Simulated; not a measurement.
Write the native input for the program that does the following.

```
Task                : single point
Functional          : PBE
Potentials or basis : built-in PAW
Cutoff              : 420 eV (not typed: the program's choice for these potentials)
k mesh              : 8 × 8 × 8
Occupations         : gaussian, width 0.018 eV
Spin                : no spin polarisation
```

The system is HgS.

```
Hg S
1.0
     0.00000    2.92585    2.92585
     2.92585    0.00000    2.92585
     2.92585    2.92585    0.00000
Hg S
1 1
Direct
  0.00000 0.00000 0.00000
  0.75000 0.75000 0.75000
```

Measurements of this composition are mostly on another form, of space group No. 152.

These files were run (other wordings do the same):

input.yaml

```yaml
crystal:
  lattice:
    - [0.0, 2.92585, 2.92585]
    - [2.92585, 0.0, 2.92585]
    - [2.92585, 2.92585, 0.0]
  atoms:
    - { symbol: Hg, position: [0.0, 0.0, 0.0] }
    - { symbol: S, position: [0.75, 0.75, 0.75] }
hamiltonian:
  xc: pbe
  pseudopotentials: { kind: paw }
kpoints:
  mp_grid: { grid: [8, 8, 8] }
scf:
  occupations: { method: gaussian, width: 0.018 }
output:
  forces: true
  stress: true
  eigenvalues: true
```

Potentials or basis: built-in PAW.

The run is started by

```console
$ dft run input.yaml --threads 2 --pin off --max-ram 5632MiB --backend cpu --events-out ev --progress --plain --runs-dir out
```

Results of the run:

```json
{
 "Pressure": "4.3 GPa",
 "Band gap on the k mesh": "none (metal or under the smearing width)"
}
```

Wall time 2.1 s on 2 threads of Intel(R) Xeon(R) Processor @ 2.50GHz (Skylake/Cascade Lake), on a shared host, peak memory 0.34 GiB.
